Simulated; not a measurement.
Find the missing element

Cell vectors (Å):

```
0.0000 1.9970 1.9970
1.9970 0.0000 1.9970
1.9970 1.9970 0.0000
```

```tsv
atom	a	b	c
X	0.0000	0.0000	0.0000
```

All numbers below come from r²SCAN, all-electron LAPW, scalar-relativistic. k mesh 16×16×16, fine mesh 24×24×24, Fermi-Dirac smearing of 0.050 eV, lines of 0.2 eV, Drude damping 0.03 eV.

Independent-particle optical response of a crystal from Kohn-Sham bands on the fine mesh with a Drude term, no local fields or excitons; Cartesian axes as in the cell vectors.

| Property | Result |
| --- | --- |
| Fine mesh | 24, 24, 24 |
| Line width | 0.2 eV |
| Drude damping | 0.03 eV |
| Further gaussian width | 0.3 eV |

```
photon energy (eV)  dielectric imag xx
               0.8               64.48
               1.6               33.28
               2.4               23.47
               3.2                5.84
                 4                3.22
               4.8                1.96
               5.6                0.84
               6.4                0.85
               7.2                0.31
                 8                0.41
               8.8                0.17
               9.6                 0.2
              10.4                 0.1
              11.2                0.12
                12                0.07
              12.8                0.08
              13.6                0.05
              14.4                0.05
              15.2                0.04
                16                0.04
              16.8                0.04
              17.6                0.03
              18.4                0.03
              19.2                0.02
                20                0.02
              20.8                0.02
              21.6                0.02
              22.4                0.02
              23.2                0.02
                24                0.02
              24.8                0.02
```

Task: All X atoms are one element. Which one was computed?

Result: Al; the crystal is Al (Fm-3m).

Limits of these numbers: these sums move with the mesh, by several per cent and more for small sheets; Fermi surface not resolved by the mesh; spectra summed at the mesh points alone.

Timing: the r2SCAN band structure behind this took 21 s of wall time on one thread of Intel Xeon 6975P-C (Granite Rapids), with a peak memory of 0.32 GiB. Launch command: `dft run input.yaml --threads 1 --pin off --max-ram 3072MiB --backend cpu --events-out ev --progress --plain --runs-dir out`. The host was shared, and the program was a development build.
